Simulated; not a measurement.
## Relaxing magnesium (hcp)

Method: DFT, PBE, plane waves (420 eV) with PAW, scalar-relativistic.

k-point mesh 11×11×6, Fermi-Dirac smearing 0.1 eV, no spin polarisation. Cell and atoms relax.

Starting structure:

```xyz
2
Lattice="3.2093 0.0000 0.0000 -1.6046 2.7793 0.0000 0.0000 0.0000 5.2103" Properties=species:S:1:pos:R:3 pbc="T T T"
Mg    0.0000    1.8529    1.3026
Mg    1.6046    0.9264    3.9077
```

Problem. What cell does the relaxation end in?

Solution. P6_3/mmc with a = 3.195 Å, c = 5.188 Å (c/a = 1.624); 22.94 Å³ per atom against 23.24 at the start (-1.3 %).

Problem. How much energy does the relaxation gain?

Solution. 0.4 meV per atom.

Path of the relaxation (the plane waves are chosen anew near the end, which can shift the energy a little):

```tsv
step	E − E(final) (meV/atom)	V (Å³/atom)	P (GPa)	max force (eV/Å)
0	0.43	23.237	-0.46	0.000
1	0.01	22.996	-0.09	0.000
2	-0.01	22.936	0.00	0.000
3	0.00	22.936	0.00	0.000
```

The PBE relaxation behind this (2 atoms in its input) took 14 s of wall time on one thread (processor not recorded). The program was a development build.
